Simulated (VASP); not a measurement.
Write the native input for VASP 6.6.1 that does the following.

```yaml
Task: single point
Functional: PBE
Potentials_or_basis: VASP PAW PBE potentials, release 64 (Ba_sv, Co, W_sv, O)
Cutoff: 520 eV
k_mesh: 4 × 4 × 4
Occupations: gaussian, width 0.05 eV
Spin: collinear spin, typed start
Starting_moments: "[0.0, 0.0, 3.0, 0.0, 0.0, 0.0, 0.0, 0.0, 0.0, 0.0] μB"
Dipole_correction: no
Further_INCAR_settings: ALGO = Normal; EDIFF = 1e-06; NBANDS = 54
```

The structure of Ba2CoWO6 lies in POSCAR:

```
Ba2CoWO6
1.0
    0.0000000000      4.0709835408      4.0709835408
    4.0709835408      0.0000000000      4.0709835408
    4.0709835408      4.0709835408      0.0000000000
Ba Co W O
2 1 1 6
Direct
    0.2500000000      0.2500000000      0.2500000000
    0.7500000000      0.7500000000      0.7500000000
    0.0000000000      0.0000000000      0.0000000000
    0.5000000000      0.5000000000      0.5000000000
    0.7390690506      0.2609309494      0.2609309494
    0.2609309494      0.7390690506      0.2609309494
    0.2609309494      0.7390690506      0.7390690506
    0.7390690506      0.2609309494      0.7390690506
    0.2609309494      0.2609309494      0.7390690506
    0.7390690506      0.7390690506      0.2609309494
```

The input as run:

INCAR

```
SYSTEM = Ba2CoWO6
PREC     = Accurate       ! precision mode
ENCUT    = 520            ! plane-wave cutoff, eV
EDIFF    = 1E-6           ! SCF threshold, eV
ISMEAR   = 0              ! smearing method
SIGMA    = 0.05           ! smearing width, eV
LREAL    = .False.        ! projectors in reciprocal space
LASPH    = .True.         ! aspherical terms in the spheres
NELM     = 150            ! most SCF steps
ALGO     = Normal         ! electronic algorithm
ISIF     = 2              ! what is computed and relaxed
LWAVE    = .False.        ! write WAVECAR
LCHARG   = .False.        ! write CHGCAR
ISPIN    = 2              ! spin polarisation
MAGMOM   = 0 0 3 0 0 0 0 0 0 0 ! initial moments
LORBIT   = 11             ! projections on sites
LMAXMIX  = 4              ! l up to which the mixer works
GGA      = PE             ! functional
NBANDS   = 54             ! bands
```

KPOINTS

```
Automatic mesh
0
Gamma
  4 4 4
  0 0 0
```

Potentials or basis: VASP PAW PBE potentials, release 64 (Ba_sv, Co, W_sv, O).

The run is started by

```console
$ cat potpaw_PBE.64/Ba_sv/POTCAR potpaw_PBE.64/Co/POTCAR potpaw_PBE.64/W_sv/POTCAR potpaw_PBE.64/O/POTCAR > POTCAR
$ mpirun -np 1 vasp_std > vasp.out
```

It gave:

| Property | Result |
| --- | --- |
| Pressure | 1.9 GPa |
| Largest force | 0.152 eV/Å |
| Band gap on the k mesh | none (metal or under the smearing width) |
| Net moment | 3.00 μB per cell |
| Site moments | Ba -0.00; Co +2.60; W -0.01; O +0.07 μB |
| Valence electrons inside the program's atomic spheres | Ba 7.93; Co 7.70; W 11.92; O 5.02 |

Caveat: a cell with one magnetic atom can't hold antiferromagnetic order, which such compounds often take; semilocal functionals often make such compounds metallic where correlation or magnetic order opens a gap, which also shifts bond lengths.

It took 3.5 min on 1 thread of Intel(R) Xeon(R) Platinum 8259CL CPU @ 2.50GHz (Skylake/Cascade Lake) (shared host), peak memory 0.46 GiB.
